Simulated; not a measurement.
**PbI2 (P6_3mc): a single-point run**

Aim: a sound single-point run of PbI2 (P6_3mc). The structure is shown as the input types it.

Method: Kohn-Sham DFT, with the functional, basis and potentials that each input names (as first typed).

1 further run of the same task is left out (it didn't finish). Runs told in other sessions of the task aren't counted.

## (1) The structure to begin with

Symmetry: P6_3mc, No. 186, hexagonal system. Conventional cell: a = 4.674 Å, b = 4.674 Å, c = 15.714 Å, α = 90.00°, β = 90.00°, γ = 120.00°. Pb (site symmetry 3m) is surrounded by 6 I at 3.28 Å. I (site symmetry 3m) is surrounded by 3 Pb at 3.28 Å.

Structure file:

```xyz
6
Lattice="4.6739 0.0000 0.0000 -2.3369 4.0477 0.0000 0.0000 0.0000 15.7136" Properties=species:S:1:pos:R:3 pbc="T T T"
Pb    0.0000    2.6985    0.0001
Pb    2.3369    1.3492    7.8569
I     0.0000    2.6985    5.9973
I     2.3369    1.3492   13.8542
I     0.0000    0.0000    9.7162
I     0.0000    0.0000    1.8594
```

## (2) Running it

input.yaml reads:

```yaml
crystal:
  lattice:
    - [4.673854427497, 2.886744617965e-11, 0.0]
    - [-2.336927213773, 4.047676667788, 0.0]
    - [0.0, 0.0, 15.7136277675]
  atoms:
    - { symbol: Pb, position: [0.3333333333333, 0.6666666666667, 4.6229e-06] }
    - { symbol: Pb, position: [0.6666666666667, 0.3333333333333, 0.5000046229] }
    - { symbol: I, position: [0.3333333333333, 0.6666666666667, 0.3816648709] }
    - { symbol: I, position: [0.6666666666667, 0.3333333333333, 0.8816648709] }
    - { symbol: I, position: [0.0, 0.0, 0.6183305062] }
    - { symbol: I, position: [0.0, 0.0, 0.1183305062] }
basis:
  ecutwfc: 420
  ecutrho_ratio: 4
kpoints:
  mp_grid: { grid: [8, 8, 2] }
hamiltonian:
  xc: pbe
  hubbard: { sites: [{ species: I, l: p, u_eff: 40.0 }] }
scf:
  occupations: { method: gaussian, width: 0.05 }
  max_iter: 60
output:
  forces: true
  stress: true
```

The run is started by

```bash
dft run input.yaml --threads 4 --pin off --max-ram 7168MiB --backend cpu --events-out ev --progress --plain --runs-dir out
```

Q: Will this input give a usable result? If not, why, and what should change?

The run converged and reported no error. That alone doesn't make the input a sound one.

In the input, hamiltonian.hubbard.sites is [{species: I, l: p, u_eff: 40.0}]. The Hubbard parameter is far from any physical value.

Run again and compare: delete hamiltonian.hubbard.sites.

Timing: of two timed runs behind this (inputs of 6 atoms), the shorter took 5.5 s of wall time and the longer 50 s, on 4 threads of Intel Xeon Platinum 8488C (Sapphire Rapids). Of these: PBE single point, 50 s. The hosts were shared, so the times are rough. The program was a development build.
